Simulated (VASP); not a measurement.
# TaRu: equation of state with LDA

Crystal: TaRu.

```
CELL_PARAMETERS angstrom
3.18700 0.00000 0.00000
0.00000 3.18700 0.00000
0.00000 0.00000 3.18700
ATOMIC_POSITIONS crystal
Ta 0.50000 0.50000 0.50000
Ru 0.00000 0.00000 0.00000
```

```json
{"Program": "VASP 6.6.1", "Task": "equation of state", "Functional": "LDA", "Potentials or basis": "VASP PAW LDA potentials, release 54 (Ta_pv, Ru_pv)", "Cutoff": "520 eV", "k mesh": "8 × 8 × 8", "Occupations": "methfessel-paxton, width 0.1 eV", "Spin": "no spin polarisation"}
```

| Item | Value |
| --- | --- |
| Equilibrium volume | 15.24 Å³/atom (rough: see the caveat) |
| Bulk modulus | 287 GPa (rough) |

Energy against volume, from the lowest point:
| volume (Å³/atom) | energy (meV/atom) |
| --- | --- |
| 15.214 | 0.00 |
| 15.538 | 4.85 |
| 15.861 | 20.78 |
| 16.185 | 46.61 |
| 16.509 | 81.24 |
| 16.833 | 123.74 |
| 17.156 | 173.21 |

Run time: 65 s on 1 thread of Intel(R) Xeon(R) Platinum 8488C (Sapphire Rapids), on a shared host, peak memory 0.14 GiB.

Caveat: the minimum lies near or beyond the end of the volumes run. The run has no spin-orbit coupling, so splittings on Ta are missing.
